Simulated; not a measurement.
# What a change of settings does to a run on YAlGe

The cell is COD entry 9007848, as deposited and not checked against the literature; nothing was relaxed.

First run: DFT, PBE, PAW with the program's default frozen-core files, scalar-relativistic.

Command: `dft run input.yaml --threads 2 --pin off --max-ram 6144MiB --backend cpu --events-out ev --progress --plain --runs-dir out` The run took about 56 s on 2 threads of a shared machine.

```yaml
crystal:
  lattice:
    - [2.0252, -5.22, 0.0]
    - [2.0252, 5.22, 0.0]
    - [0.0, 0.0, 5.7646]
  atoms:
    - { symbol: "Y", position: [0.6901, 0.3099, 0.75] }
    - { symbol: "Y", position: [0.3099, 0.6901, 0.25] }
    - { symbol: Al, position: [0.0, 0.0, 0.5] }
    - { symbol: Al, position: [0.0, 0.0, 0.0] }
    - { symbol: Ge, position: [0.3942, 0.6058, 0.75] }
    - { symbol: Ge, position: [0.6058, 0.3942, 0.25] }
kpoints:
  mp_grid: { grid: [9, 9, 6] }
  band_path:
    path:
      - [0.0, 0.0, 0.0]
      - [-0.5, 0.5, 0.0]
      - [-0.2876300539, 0.7123699461, 0.0]
      - [0.2876300539, 0.2876300539, 0.0]
      - [0.0, 0.0, 0.0]
      - [0.0, 0.0, 0.5]
      - [0.2876300539, 0.2876300539, 0.5]
      - [-0.2876300539, 0.7123699461, 0.5]
      - [-0.5, 0.5, 0.5]
    npoints: 14
scf:
  occupations: { method: fermi_dirac, width: 0.03 }
hamiltonian:
  xc: pbe
  pseudopotentials: { kind: paw }
output:
  forces: true
  stress: true
  eigenvalues: true
  efg: { contact_densities: true }
  populations: true
  bader: true
  dos: { projected: true, de: 0.2, e_range: [-14, 8] }
  write_density: true
  write_potential: true
  elf: true
  volumetric_format: npy
```

Result: converged; pressure 0.81 GPa; largest force 0.022 eV/Å; no gap on the k mesh; 6 SCF iterations.

A second input differs as follows:

```diff
@@ -27,4 +27,5 @@
 scf:
   occupations: { method: fermi_dirac, width: 0.03 }
+  max_iter: 60
 hamiltonian:
   xc: pbe
@@ -36,9 +37,5 @@
   efg: { contact_densities: true }
   populations: true
-  bader: true
-  dos: { projected: true, de: 0.2, e_range: [-14, 8] }
-  write_density: true
-  write_potential: true
-  elf: true
-  volumetric_format: npy
+basis:
+  ecutrho_ratio: 0
```

Question: What is wrong with it, and what does the program do?

Answer: The fault is a density cutoff under the waves'. The run refused before any iteration. The log ends:
```
Error: invalid value for `basis.ecutrho_ratio`: must be in [1, 1024]; got 0
```
